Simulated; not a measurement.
**HfCo: further runs on the relaxed cell**

An exercise on one series of results from a longer session: the logs are not shown, and one member is left open.

Computed with an electronic-structure code (DFT PBE, scalar-relativistic, plane waves, PAW, unless a step's input says otherwise).

### The starting structure

It takes space group Pm-3m (No. 221, cubic). Conventional cell: a = 3.168 Å, b = 3.168 Å, c = 3.168 Å, α = 90.00°, β = 90.00°, γ = 90.00°. Hf (site symmetry m-3m) is surrounded by 8 Co at 2.74 Å. Around Co (site symmetry m-3m) lie 8 Hf at 2.74 Å.

Structure file:

```
Hf Co
1.0
     3.16849    0.00000    0.00000
     0.00000    3.16849    0.00000
     0.00000    0.00000    3.16849
Hf Co
1 1
Direct
  0.50000 0.50000 0.50000
  0.00000 0.00000 0.00000
```

It is the result of an earlier relaxation at this level (volume 15.90 Å³/atom; gap on the mesh: none (metal), site moments up to 1.1 μB).

The first run:

Input file input.yaml:

```yaml
crystal:
  lattice:
    - [3.164, 0.0, 0.0]
    - [0.0, 3.164, 0.0]
    - [0.0, 0.0, 3.164]
  atoms:
    - { symbol: Hf, position: [0.5, 0.5, 0.5] }
    - { symbol: Co, position: [0.0, 0.0, 0.0], spin: 1.16 }
basis:
  ecutwfc: 420
kpoints:
  mp_grid: { grid: [14, 14, 14] }
hamiltonian:
  xc: pbe
scf:
  occupations: { method: gaussian, width: 0.1 }
output:
  forces: true
  stress: true
  eigenvalues: true
  populations: true
magnetization:
  spin_polarized: true
```

Launch:

```console
$ dft run input.yaml --threads 1 --pin off --max-ram 2560MiB --backend cpu --events-out ev --progress --plain --runs-dir out
```

Steps of the session up to this table: The cell as listed, for comparison; The cell scaled to 0.97 of its volume; Point at V/V0 = 1.03; Volume × 0.94; The cell scaled to 1.06 of its volume; Point at V/V0 = 0.91; Volume × 1.10; Point at V/V0 = 0.88.

One table of the session follows, with a row left open; its other results are not shown here.

It belongs to the step «Fit of the equation of state». 

```
volume (Å³/atom)  energy above the lowest point (meV/atom)  pressure (GPa)  largest moment (μB)
          13.996                                     128.8           23.43                 0.33
          14.473                                      71.3           15.57                 0.39
          14.950                                      30.7           10.69                 0.94
          15.428                                       7.3            4.95                 1.00
          15.905                                       0.0            0.00                 1.06
          16.382                                         ?               ?                    ?
          16.859                                      24.4           -7.91                 1.15
          17.495                                      64.2          -12.00                 1.20
```

Estimate the missing values for volume (Å³/atom) = 16.382.

Worked estimate for «energy above the lowest point (meV/atom)». A straight line through the neighbours (15.905, 0.0) and (16.859, 24.4) gives 0.0 + (24.4 − 0.0) × (16.382 − 15.905) / (16.859 − 15.905) = 12.2; a parabola fitted to 4 rows on both sides gives 6.5.

As computed: energy above the lowest point (meV/atom): 6.3; pressure (GPa): -4.25; largest moment (μB): 1.11. In «energy above the lowest point (meV/atom)» the line misses by +5.9 and the parabola by +0.2.

Wall times with 2 atoms in the input, where recorded: PBE single point (8 runs), 21 to 31 s each on one thread of Arm Neoverse V1; PBE cell relaxation, 60 s on one thread of Arm Neoverse V2. The times give a sense of scale, and aren't a controlled comparison. The hosts were shared with other jobs. The program was a development build.
